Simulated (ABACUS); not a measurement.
CaSi3Ir:

```
CELL_PARAMETERS angstrom
-2.09450 2.09450 4.94328
2.09450 -2.09450 4.94328
2.09450 2.09450 -4.94328
ATOMIC_POSITIONS crystal
Ir 0.64712 0.64712 0.00000
Ca 0.99997 0.99997 0.00000
Si 0.75904 0.25904 0.50000
Si 0.25904 0.75904 0.50000
Si 0.40895 0.40895 0.00000
```

The cell is a database's computed one.

- Program: ABACUS 3.10.1
- Task: single point
- Functional: PBE
- Potentials or basis: PseudoDojo NC SR 0.4.1 PBE standard
- Cutoff: 925 eV
- Density cutoff: 3701 eV
- Basis: plane waves
- k mesh: 9 × 9 × 9
- Occupations: fermi-dirac, width 0.05 eV
- Spin: no spin polarisation

On this cell: pressure 1.7 GPa; largest force 0.150 eV/Å; band gap on the k mesh none (metal or under the smearing width).

The same run follows on a disturbed copy (atoms moved at random, drawn with an rms of 0.05 Å):

```xyz
5
Lattice="-2.0945 2.0945 4.9433 2.0945 -2.0945 4.9433 2.0945 2.0945 -4.9433" Properties=species:S:1:pos:R:3 pbc="T T T"
Ir   -0.0199   -0.0284    6.3780
Ca   -0.0074   -0.0089    9.9199
Si   -0.0357    2.0901    2.5517
Si    2.0741   -0.0264    2.5010
Si   -0.0051   -0.0192    4.0601
```

Question: What does the disturbed cell give?

Answer: The energy (extrapolated to zero smearing) moves by +7.2 meV/atom; pressure 2.3 GPa; largest force 0.590 eV/Å; band gap on the k mesh none (metal or under the smearing width).

Forces in eV/Å, atoms in the order of the input:
```
Ir  -0.142  0.064  0.044
Ca  -0.032 -0.059 -0.319
Si   0.214 -0.051  0.252
Si  -0.008  0.014  0.590
Si  -0.032  0.032 -0.567
```

Stress tensor (GPa, compression positive):
```
 1.77  0.01  0.34
 0.01  2.79 -0.02
 0.34 -0.02  2.23
```

Caveats: there are fewer bands than atomic start orbitals, so a level may be missed at k points of high symmetry.

Cost: of two timed runs behind this (PBE single point; inputs of 5 atoms), the shorter took 83 s of wall time and the longer 6.4 min, on 4 MPI ranks of AMD EPYC 7R13 (Zen 3). Launch command: `OMP_NUM_THREADS=1 mpirun -np 4 abacus > log`. The hosts were shared with other jobs.
